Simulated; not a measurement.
**LuH2: properties at the relaxed cell**

An exercise on one series of results from a longer session: the logs are not shown, and one member is left open.

Program: an electronic-structure code. Level of theory: DFT PBE, scalar-relativistic, plane waves, PAW. These are calculated values, not measurements.

## Starting point

Symmetry: Fm-3m, No. 225, cubic system. The conventional cell has a = 5.020 Å, b = 5.020 Å, c = 5.020 Å, α = 90.00°, β = 90.00°, γ = 90.00°. Lu (site symmetry m-3m) is surrounded by 8 H at 2.17 Å. Around H (site symmetry -43m) lie 4 Lu at 2.17 Å.

Structure file:

```
Lu H
1.0
     0.00000    2.51008    2.51008
     2.51008    0.00000    2.51008
     2.51008    2.51008    0.00000
Lu H
1 2
Direct
  0.00000 0.00000 0.00000
  0.25000 0.25000 0.25000
  0.75000 0.75000 0.75000
```

This cell was relaxed beforehand with the same method: volume 10.54 Å³/atom, gap on the mesh none (metal).

The first run:

The input, input.yaml:

```yaml
crystal:
  lattice:
    - [0.0, 2.5100771052, 2.5100771052]
    - [2.5100771052, 0.0, 2.5100771052]
    - [2.5100771052, 2.5100771052, 0.0]
  atoms:
    - { symbol: Lu, position: [0.0, 0.0, 0.0] }
    - { symbol: H, position: [0.25, 0.25, 0.25] }
    - { symbol: H, position: [0.75, 0.75, 0.75] }
basis:
  ecutwfc: 420
kpoints:
  mp_grid: { grid: [14, 14, 14] }
  band_path:
    path:
      - [[0.0, 0.0, 0.0], [0.5, 0.0, 0.5], [0.625, 0.25, 0.625]]
      - [[0.375, 0.375, 0.75], [0.0, 0.0, 0.0], [0.5, 0.5, 0.5], [0.5, 0.25, 0.75], [0.5, 0.0, 0.5]]
    npoints: 14
hamiltonian:
  xc: pbe
scf:
  occupations: { method: gaussian, width: 0.1 }
  n_extra_bands: 7
output:
  forces: true
  stress: true
  eigenvalues: true
  populations: true
  dos: { projected: true, de: 0.02, nscf_kmesh: { grid: [21, 21, 21] } }
  bader: true
  write_density: true
  write_potential: true
  elf: true
  volumetric_format: npy
```

On the command line:

```
dft run input.yaml --threads 1 --pin off --max-ram 2560MiB --backend cpu --events-out ev --progress --plain --runs-dir out
```

Among the steps run: Static run: bands, density of states and charges; Back to the database's cell; Volume × 0.97; Volume × 1.03; The cell scaled to 0.94 of its volume; The cell scaled to 1.06 of its volume; The cell scaled to 0.91 of its volume; Volume × 1.10; Volume × 0.88.

One of the session's tables, all rows but one given; the rest of the session is left out.

It belongs to the step «Energy against volume». 

| volume (Å³/atom) | energy above the lowest point (meV/atom) | pressure (GPa) |
| --- | --- | --- |
| 9.278 | 52.9 | 14.87 |
| 9.594 | 28.1 | 10.28 |
| 9.911 | 11.8 | 6.34 |
| 10.227 | 2.8 | 2.93 |
| 10.543 | 0.0 | -0.02 |
| 10.859 | ? | ? |
| 11.176 | 9.9 | -4.78 |
| 11.597 | 25.9 | -7.27 |

Estimate the missing values for volume (Å³/atom) = 10.859.

Worked estimate for «energy above the lowest point (meV/atom)». A straight line through the neighbours (10.543, 0.0) and (11.176, 9.9) gives 0.0 + (9.9 − 0.0) × (10.859 − 10.543) / (11.176 − 10.543) = 4.9; a parabola fitted to 4 rows on both sides gives 2.7.

As computed: energy above the lowest point (meV/atom): 2.6; pressure (GPa): -2.57. In «energy above the lowest point (meV/atom)» the line misses by +2.3 and the parabola by +0.1.

Wall times with 3 atoms in the input, where recorded: PBE single point (9 runs), 11 s to 1.8 min each; PBE cell relaxation, 84 s. They ran on one thread of AMD EPYC 7571. The times give a sense of scale, and aren't a controlled comparison. The hosts were shared with other jobs. The program was a development build.
